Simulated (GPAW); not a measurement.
## Sc: relaxation of cell and atoms with PBE+D3(BJ)

Sc:

```
CELL_PARAMETERS angstrom
3.30900 0.00000 0.00000
-1.65450 2.86568 0.00000
0.00000 0.00000 5.27330
ATOMIC_POSITIONS crystal
Sc 0.66667 0.33333 0.75000
Sc 0.33333 0.66667 0.25000
```

```json
{
  "Program": "GPAW 26.7.0",
  "Task": "relaxation of cell and atoms",
  "Functional": "PBE",
  "Dispersion": "D3(BJ)",
  "Potentials or basis": "GPAW PAW data sets (gpaw-data 1.2.1)",
  "Cutoff": "600 eV",
  "Basis": "pw",
  "k mesh": "7 × 7 × 4",
  "Occupations": "fermi-dirac, width 0.05 eV",
  "Spin": "no spin polarisation",
  "Maxiter": "150",
  "Optimizer": "BFGS",
  "Fmax": "0.01 eV/Å",
  "Max steps": "100"
}
```

The relaxed volume is 23.39 Å³/atom, the relaxed cell is a = 3.267 Å, b = 3.267 Å, c = 5.061 Å, α = 90.00°, β = 90.00°, γ = 120.00° and the space group after relaxing (to 0.05 Å) is P6_3/mmc (No. 194). The energy gained by relaxing is 23.0 meV/atom, the ionic steps are 8 and the pressure after relaxing is 0.0 GPa. The band gap on the k mesh is none (metal or under the smearing width) and the dispersion energy per atom is -0.409 eV.

Step by step:
| step | energy change (eV) | largest force (eV/Å) | pressure (GPa) | volume (Å³) |
| --- | --- | --- | --- | --- |
| 1 | 0.0000 | 0.0000 | -3.45 | 50.00 |
| 2 | -0.0130 | 0.0001 | -2.91 | 49.43 |
| 3 | -0.0447 | 0.0001 | 0.42 | 46.45 |
| 4 | -0.0450 | 0.0002 | 0.15 | 46.67 |
| 5 | -0.0453 | 0.0002 | -0.01 | 46.79 |
| 6 | -0.0458 | 0.0000 | -0.13 | 46.88 |
| 7 | -0.0459 | 0.0002 | -0.07 | 46.83 |
| 8 | -0.0460 | 0.0003 | -0.01 | 46.78 |

Final structure:
```
Sc
1.0
     3.26678    0.00000    0.00000
    -1.63339    2.82911    0.00000
     0.00000    0.00000    5.06141
Sc
2
Direct
  0.66667 0.33333 0.75000
  0.33333 0.66667 0.25000
```

Levels at points of the mesh, in eV from the Fermi level:
| k point | band 8 | band 9 | band 10 | band 11 | band 12 | band 13 | band 14 | band 15 |
| --- | --- | --- | --- | --- | --- | --- | --- | --- |
| (0.00, 0.00, 0.00) | -27.63 | -5.21 | -1.68 | 0.77 | 1.67 | 1.67 | 1.99 | 2.16 |
| (0.00, 0.00, 0.50) | -27.72 | -3.60 | -3.60 | 1.05 | 1.05 | 1.57 | 1.57 | 1.57 |

Wall time 99 s on 1 thread of Arm Neoverse V1, with other jobs on the host, peak memory 0.26 GiB.

Caveat: the real-space grid changes only in steps as the cell moves; pairwise dispersion overbinds metals, which lowers pressure and volume.
